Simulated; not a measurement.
**ZrO$_{2}$ (P4_2/nmc)**

All numbers below come from DFT PBE, scalar-relativistic, plane waves, PAW.

Plane waves to 420 eV, a k mesh through Γ of 6×6×6 on the computed 6-atom cell and Gaussian smearing (0.02 eV); no spin polarisation.

The structure is relaxed at this level of theory with its symmetry kept. This form isn't the usual stable structure of the compound.

```
CELL_PARAMETERS angstrom
3.62107 0.00000 0.00000
0.00000 3.62107 0.00000
0.00000 0.00000 5.28246
ATOMIC_POSITIONS crystal
Zr 0.00000 0.00000 0.00000
Zr 0.50000 0.50000 0.50000
O 0.00000 0.50000 0.19279
O 0.00000 0.50000 0.69279
O 0.50000 0.00000 0.30721
O 0.50000 0.00000 0.80721
```

| Item | Value |
| --- | --- |
| Space group | P4_2/nmc (No. 137) |
| Volume per atom | 77.9 bohr³ |
| Formation energy from the elements' standard states (uncorrected) | -3.384 eV/atom |
| Kohn–Sham band gap | 4.03 eV, indirect from (0.229, 0.234, 0.000) to Γ |
| Löwdin character of the top 1 eV of the valence band | O 2p 91 % |
| Löwdin character of the lowest 1 eV of the conduction band | Zr 4d 88 %, O 2p 9 % |
| Electron masses at the edge by Cartesian direction of the standard setting (m_e; degenerate bands sorted by energy; no spin-orbit coupling) | x: 0.61; y: 0.61; z: 2.3 |
| Hole masses at the edge by Cartesian direction of the standard setting (m_e; degenerate bands sorted by energy; no spin-orbit coupling) | x: 3.4; y: 3.4; z: 0.72 |
| Bulk modulus | 154 GPa |
| Its pressure derivative | 6.2 |
| Electronic dielectric constant xx, yy, zz of the standard setting (independent particles) | 5.9, 5.9, 5.2 |
| Bader charges (e) | Zr (2 in the cell) 2.61, O (4 in the cell) -1.30 |

Run times: 14 of the runs behind this (inputs of 2 to 6 atoms) took 5 to 81 s of wall time each (median 24 s), on one thread of Arm Neoverse V2 (where recorded). For example: PBE fixed-volume relaxation (7 runs), 19 to 43 s each; PBE cell relaxation, 34 s; PBE single point, 55 s. This isn't a like-for-like benchmark. Some hosts were shared, so the times are rough. The program was a development build.
